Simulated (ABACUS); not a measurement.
Set up this calculation in ABACUS 3.10.1, as the native input.

```
Task                                          : single point
Functional                                    : PBE
Potentials or basis                           : PseudoDojo NC SR 0.4.1 PBE standard
Cutoff                                        : 1361 eV
Density cutoff                                : 5442 eV
Basis                                         : DZP LCAO (the cutoffs set its grid)
k mesh                                        : 8 × 8 × 8
Occupations                                   : fermi-dirac, width 0.05 eV
Spin                                          : no spin polarisation
Orbital files                                 : As As_confined-atom_7au_2s2p2d.orb, Al Al_confined-atom_8au_2s2p1d.orb
Radial cutoff of the potentials (pseudo_rcut) : 10 bohr
SCF threshold on the density                  : 1e-07
Max SCF steps                                 : 100
Eigensolver                                   : genelpa
Mixing                                        : broyden
Mixing share                                  : 0.7
Symmetry key                                  : 1
Bands                                         : 13
```

The system is AlAs.

```
As Al
1.0
     0.00000    2.83040    2.83040
     2.83040    0.00000    2.83040
     2.83040    2.83040    0.00000
As Al
1 1
Direct
  0.75000 0.75000 0.75000
  0.00000 0.00000 0.00000
```

One way to write it, as run:

INPUT

```
INPUT_PARAMETERS
suffix              AlAs
calculation         scf
basis_type          lcao
pseudo_dir          ./
orbital_dir         ./
symmetry            1
dft_functional      pbe
ecutwfc             100
pseudo_rcut         10
nspin               1
nbands              13
ks_solver           genelpa
smearing_method     fd
smearing_sigma      0.00367493
scf_thr             1e-07
scf_nmax            100
mixing_type         broyden
mixing_beta         0.7
cal_force           1
cal_stress          1
out_mul             1
```

STRU

```
ATOMIC_SPECIES
As 74.9216 As.upf
Al 26.9815 Al.upf

NUMERICAL_ORBITAL
As_confined-atom_7au_2s2p2d.orb
Al_confined-atom_8au_2s2p1d.orb

LATTICE_CONSTANT
1.8897261246

LATTICE_VECTORS
0.0000000000 2.8304000000 2.8304000000
2.8304000000 0.0000000000 2.8304000000
2.8304000000 2.8304000000 0.0000000000

ATOMIC_POSITIONS
Direct

As
0.0
1
0.7500000000 0.7500000000 0.7500000000 1 1 1

Al
0.0
1
0.0000000000 0.0000000000 0.0000000000 1 1 1
```

KPT

```
K_POINTS
0
Gamma
8 8 8 0 0 0
```

Potentials or basis: PseudoDojo NC SR 0.4.1 PBE standard, DZP LCAO (the cutoffs set its grid).

Launch:

```bash
$ OMP_NUM_THREADS=1 mpirun -np 4 abacus > log
```

It gave:

The pressure is 3.5 GPa, the band gap on the k mesh is 1.48 eV, indirect (least direct gap 2.34 eV) and the mulliken charges are As +0.19; Al -0.19 e.

Caveat: the atomic orbitals were generated for these runs and aren't a published set; Mulliken charges move with the basis; the basis of atomic orbitals isn't converged, which shifts pressures, moduli and gaps.

It took 5.2 s on 4 MPI ranks on Intel(R) Xeon(R) CPU @ 2.80GHz (Skylake/Cascade Lake) (shared host), peak memory 0.44 GiB a rank.
